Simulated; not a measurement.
# PbS with Sn replacing Pb: which input changes reach the field gradients?

Cell: a supercell of PbS (space group Cmcm) built from a Materials Project structure (computed, not necessarily an observed phase), with all atoms left at the host's positions.

```cif
data_SnPb11S12
_symmetry_space_group_name_H-M 'Amm2'
_symmetry_Int_Tables_number 38
_cell_length_a 8.5586
_cell_length_b 12.4797
_cell_length_c 11.9826
_cell_angle_alpha 90.000
_cell_angle_beta 90.000
_cell_angle_gamma 90.000
loop_
_atom_site_label
_atom_site_type_symbol
_atom_site_symmetry_multiplicity
_atom_site_Wyckoff_symbol
_atom_site_fract_x
_atom_site_fract_y
_atom_site_fract_z
Sn Sn 2 b 0.5000 0.5000 0.7028
Pb2 Pb 2 a 0.0000 0.5000 0.7028
Pb3 Pb 4 e 0.5000 0.6667 0.2028
Pb4 Pb 4 d 0.0000 0.6667 0.2028
Pb7 Pb 4 c 0.7500 0.5000 0.9639
Pb9 Pb 8 f 0.7500 0.6667 0.4639
S13 S 2 b 0.5000 0.5000 0.4785
S14 S 2 a 0.0000 0.5000 0.4785
S15 S 4 e 0.5000 0.6667 0.9785
S16 S 4 d 0.0000 0.6667 0.9785
S19 S 4 c 0.7500 0.5000 0.1881
S21 S 8 f 0.7500 0.6667 0.6881
```

One atom of each set is listed; the run and its k-mesh use a cell of 24 atoms with edges of 8.65, 11.98, 8.56 Å.

Reference run. Method: Kohn–Sham DFT, PBE, plane waves and PAW, scalar-relativistic, 420 eV cutoff, Γ-centred 3×3×2 k-points, Fermi–Dirac smearing 0.01 eV.

It gives V_zz (10²¹ V/m²) Sn -11.91 (η 0.06), Pb3 -24.1 (η 0.09), S13 1.66 (η 0.33), among others. Each of these runs changes the input as listed (caps on SCF iterations aside):

A. basis.ecutrho_ratio: not typed → 12; hamiltonian.xc: pbe → revpbe
B. scf.eigensolver.kind: not typed → davidson

(1) Which of these changes matter for the gradients?

Answers

(1) 

```
run    Sn V_zz (η)  Pb3 V_zz (η)  S13 V_zz (η)  largest change of a gradient tensor, all atoms                           note
  A  -12.17 (0.07)  -24.5 (0.09)   1.69 (0.31)                                            0.42  converged; another functional
  B  -11.91 (0.06)  -24.1 (0.09)   1.66 (0.33)                                            0.00                      converged
```

Run A moves them most, on Pb3 (V_zz from -24.1 to -24.5).

Run A changes basis.ecutrho_ratio, hamiltonian.xc together, so the table can't tell their shares apart.

On the reference run: The defect repeats with the cell of 24 atoms, so it feels its images: sites between two images don't show the values beside a lone defect, and zeros or small values of η there can come from the images' arrangement. Pb and S carry a gradient in the pure host already, so the values there aren't the defect's effect alone. Spin–orbit coupling is left out, which by the program's warning shifts gradients at and beside heavy atoms such as Pb by some per cent, and by up to a factor of two. The neighbours have not yet relaxed around the defect (largest force 0.46 eV/Å), so a real crystal will differ.

Time and hardware: 3 timed runs behind this (inputs of 24 atoms) took 2.2 to 3.5 min of wall time each, on one thread of Arm Neoverse V1. Launch command: `dft run input.yaml --threads 1 --pin off --max-ram 3072MiB --backend cpu --events-out ev --progress --plain --runs-dir out`. The machines were shared, and the program was a development build.
